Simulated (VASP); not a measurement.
Runs of VASP 6.6.1 on SrSi3Au. It takes space group I4mm (No. 107, tetragonal). Conventional cell: a = 4.428 Å, b = 4.428 Å, c = 9.910 Å, α = 90.00°, β = 90.00°, γ = 90.00°. Au (site symmetry 4mm) has 5 Si at 2.52 to 2.53 Å as nearest neighbours. Sr (site symmetry 4mm) has 13 Si at 3.27 to 3.76 Å and 5 Au at 3.40 to 3.63 Å as nearest neighbours. Around Si (site symmetry 2mm) lie 2 Au at 2.53 Å and 2 Si at 2.53 Å. Si (site symmetry 4mm) has 1 Au at 2.52 Å and 4 Si at 2.53 Å as nearest neighbours. The cell is a database's computed one.

```csv
task,level,cell,cutoff (eV),gap on the mesh (eV),pressure (GPa),relaxed volume (Å³/atom),largest force (eV/Å)
band structure,revTPSS,as given,520,-,-1.7,-,0.05
relaxation of cell and atoms,BLYP+D4,relaxed,600,none,0.0,19.68,-
relaxation of cell and atoms,BLYP+D3,relaxed,600,none,0.0,19.98,-
relaxation of cell and atoms,BLYP+D3(BJ),relaxed,600,none,0.0,(b),-
band structure,MS2,as given,520,-,-1.5,-,0.11
band structure,TPSS,as given,520,-,(a),-,0.05
```

Alike in all rows: potentials or basis VASP PAW PBE potentials, release 64 (Au, Sr_sv, Si); no spin polarisation; k mesh 9 × 9 × 9; smearing fermi-dirac 0.05 eV.

Task: Estimate the missing entries.

Result: (a) -0.2; (b) 19.14.

Caveats: the PAW data sets were made with another functional, which shifts forces and pressure a little; spin-orbit coupling is left out, which moves the levels of the heavy elements (some runs); pairwise dispersion overbinds metals, which lowers pressure and volume (some runs).

A k mesh can miss the band edges, and the runs leave out spin-orbit coupling on Au, Sr.

A gap of «none» marks a metal or a gap under the smearing width.

Runs at the PBE level aren't shown here.

Wall time of the runs with 5 atoms in the input: revTPSS band structure, 19 min; TPSS band structure, 20 min; BLYP+D3(BJ) cell relaxation, 24 min; MS2 band structure, 24 min; BLYP+D3 cell relaxation, 28 min; BLYP+D4 cell relaxation, 32 min. They ran on one MPI rank of AMD EPYC 7R13 (Zen 3) or Intel Xeon 6975P-C (Granite Rapids). Launch command: `mpirun -np 1 vasp_std > vasp.out`. Each time covers all that its run computed. The hosts were shared with other jobs.
